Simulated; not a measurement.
The system is BaBiClO2.

```
CELL_PARAMETERS angstrom
-2.04826 2.04826 6.90424
2.04826 -2.04826 6.90424
2.04826 2.04826 -6.90424
ATOMIC_POSITIONS crystal
Bi 0.17299 0.17299 0.00000
Ba 0.86235 0.86235 0.00000
Cl 0.48117 0.48117 0.00000
O 0.24175 0.74175 0.50000
O 0.74175 0.24175 0.50000
```

The cell comes from a database or a generator and needn't be the stable form of this composition.

* Program: an electronic-structure code
* Task: single point
* Functional: PBE
* Potentials or basis: built-in PAW
* Cutoff: 420 eV (not typed: the program's choice for these potentials)
* k mesh: 9 × 9 × 9
* Occupations: fermi-dirac, width 0.05 eV
* Spin: no spin polarisation

On this cell: pressure -1.0 GPa; largest force 0.244 eV/Å; band gap on the k mesh 1.66 eV, indirect (least direct gap 2.20 eV).

The same run follows on a disturbed copy (atoms moved at random, drawn with an rms of 0.05 Å):

```
Bi Ba Cl O
1.0
    -2.04826    2.04826    6.90424
     2.04826   -2.04826    6.90424
     2.04826    2.04826   -6.90424
Bi Ba Cl O
1 1 1 2
Direct
  0.17455 0.17280 0.00459
  0.87015 0.85488 0.00013
  0.47993 0.49877 0.01006
  0.24469 0.74640 0.50872
  0.74730 0.24436 0.50711
```

Q: What does the disturbed cell give?

A: The energy moves by +3.5 meV/atom; pressure -1.4 GPa; largest force 0.382 eV/Å; band gap on the k mesh 1.60 eV, indirect (least direct gap 2.15 eV).

Forces in eV/Å, atoms in the order of the input:
```
Bi  -0.008  0.028  0.370
Ba   0.196 -0.088 -0.316
Cl  -0.078  0.049 -0.090
O   -0.079  0.038  0.056
O   -0.031 -0.027 -0.020
```

Stress tensor (GPa, compression positive):
```
-1.36 -0.03  0.09
-0.03 -1.57 -0.04
 0.09 -0.04 -1.41
```

Caveats: odd divisions of the mesh miss points on the zone boundary, where band edges often lie, so the gap on the mesh can be too wide; spin-orbit coupling is left out, which as a rule narrows the gap of such compounds by several tenths of an eV.

A k mesh can miss the band edges.

Cost: of two timed runs behind this (PBE single point; inputs of 5 atoms), the shorter needed 11 s of wall time and the longer 82 s, on 2 threads of Arm Neoverse V2. Launch command: `dft run input.yaml --threads 2 --pin off --max-ram 5120MiB --backend cpu --events-out ev --progress --plain --runs-dir out`. The hosts were shared, so the times are rough. The program was a development build.
